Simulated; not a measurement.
**RbCdF3 (Pm-3m): the band gap by level of theory**

All numbers come from a PAW code. The values are computed, non-magnetic, and not measurements.

A 5-atom cell of RbCdF3 (Pm-3m) from a materials database, relaxed with r2SCAN. Space group Pm-3m (No. 221), cubic; a = 4.415 Å in the conventional setting, 17.21 Å³ an atom. Rb is surrounded by 12 F at 3.12 Å; Cd is surrounded by 6 F at 2.21 Å; F is surrounded by 2 Cd at 2.21 Å and 4 Rb at 3.12 Å.

```cif
data_structure
_symmetry_space_group_name_H-M 'P 1'
_symmetry_Int_Tables_number 1
_cell_length_a 4.4146
_cell_length_b 4.4146
_cell_length_c 4.4146
_cell_angle_alpha 90.000
_cell_angle_beta 90.000
_cell_angle_gamma 90.000
_cell_volume 86.03
loop_
_atom_site_label
_atom_site_type_symbol
_atom_site_fract_x
_atom_site_fract_y
_atom_site_fract_z
_atom_site_occupancy
Rb1 Rb 0.00000 0.00000 0.00000 1
Cd1 Cd 0.50000 0.50000 0.50000 1
F1 F 0.00000 0.50000 0.50000 1
F2 F 0.50000 0.00000 0.50000 1
F3 F 0.50000 0.50000 0.00000 1
```

Relaxed lattice by functional, symmetry kept:
```
functional  k mesh  a (Å)  volume (Å³/atom)
       PBE   6×6×6  4.493             18.14
    r2SCAN   6×6×6  4.415             17.21
    PBEsol   6×6×6  4.411             17.17
       LDA   6×6×6  4.328             16.22
```

Gaps on the r2SCAN cell, each the least over its mesh and the special points:
```json
{"level": "LDA", "k mesh": "6×6×6", "gap (eV)": "2.91", "kind": "indirect", "edges": "R → Γ", "least direct gap (eV)": "4.50", "rough cost": "2.8 core-seconds"}
{"level": "PBE", "k mesh": "6×6×6", "gap (eV)": "3.23", "kind": "indirect", "edges": "R → Γ", "least direct gap (eV)": "4.80", "rough cost": "5 core-seconds"}
{"level": "PBE+SOC", "k mesh": "6×6×6", "gap (eV)": "3.21", "kind": "indirect", "edges": "R → Γ", "least direct gap (eV)": "4.77", "rough cost": "23 core-seconds"}
{"level": "r2SCAN", "k mesh": "6×6×6", "gap (eV)": "3.96", "kind": "indirect", "edges": "R → Γ", "least direct gap (eV)": "5.62", "rough cost": "9 core-seconds"}
{"level": "HSE06", "k mesh": "4×4×4", "gap (eV)": "5.23", "kind": "indirect", "edges": "R → Γ", "least direct gap (eV)": "7.00", "rough cost": "70 core-seconds"}
{"level": "DDH-PBE0", "k mesh": "4×4×4", "gap (eV)": "7.85", "kind": "indirect", "edges": "R → Γ", "least direct gap (eV)": "9.73", "rough cost": "100 core-seconds"}
{"level": "PBE0", "k mesh": "4×4×4", "gap (eV)": "5.98", "kind": "indirect", "edges": "R → Γ", "least direct gap (eV)": "7.76", "rough cost": "70 core-seconds"}
{"level": "r2SCAN0", "k mesh": "4×4×4", "gap (eV)": "6.48", "kind": "indirect", "edges": "R → Γ", "least direct gap (eV)": "8.30", "rough cost": "100 core-seconds"}
```
PBE: smearing of 0.02 eV; the others have fixed occupations.
Wave cutoffs: 420 eV, 500 eV (r2SCAN, r2SCAN0).
Costs come from shared machines and give only the order; PBE's includes the band path. The runs had 4 threads of Arm Neoverse V2 (shared host).

HSE06 gives an indirect gap of 5.23 eV, from R to Γ; the least direct gap is 7.00 eV at Γ. Spin-orbit coupling changes the PBE gap by -0.011 eV, to 3.21 eV.

r2SCAN covers 36 % of the step from PBE to HSE06, while HSE06 needs about 8 times r2SCAN's rough cost (on a coarser mesh). Spin-orbit coupling moves PBE's least or direct gap by up to 0.026 eV, so it can be left out where a tenth of an eV counts. All these functionals give a gap of the same kind, indirect.

On the PBEsol cell (a = 4.411 Å), with PBEsol: All optical modes at Γ are real, from 56 to 406 cm⁻¹ without the longitudinal term; this says nothing of other wave vectors. With the long-range field the highest mode reaches 462 cm⁻¹. The electronic dielectric tensor ε∞ is 2.48 in all directions. With the ions relaxed, ε⁰ is 17.0 in all directions. Born charges, averaged over directions: Rb +1.24, Cd +2.37, F -1.20 e.

Only the levels marked +SOC include spin-orbit coupling.
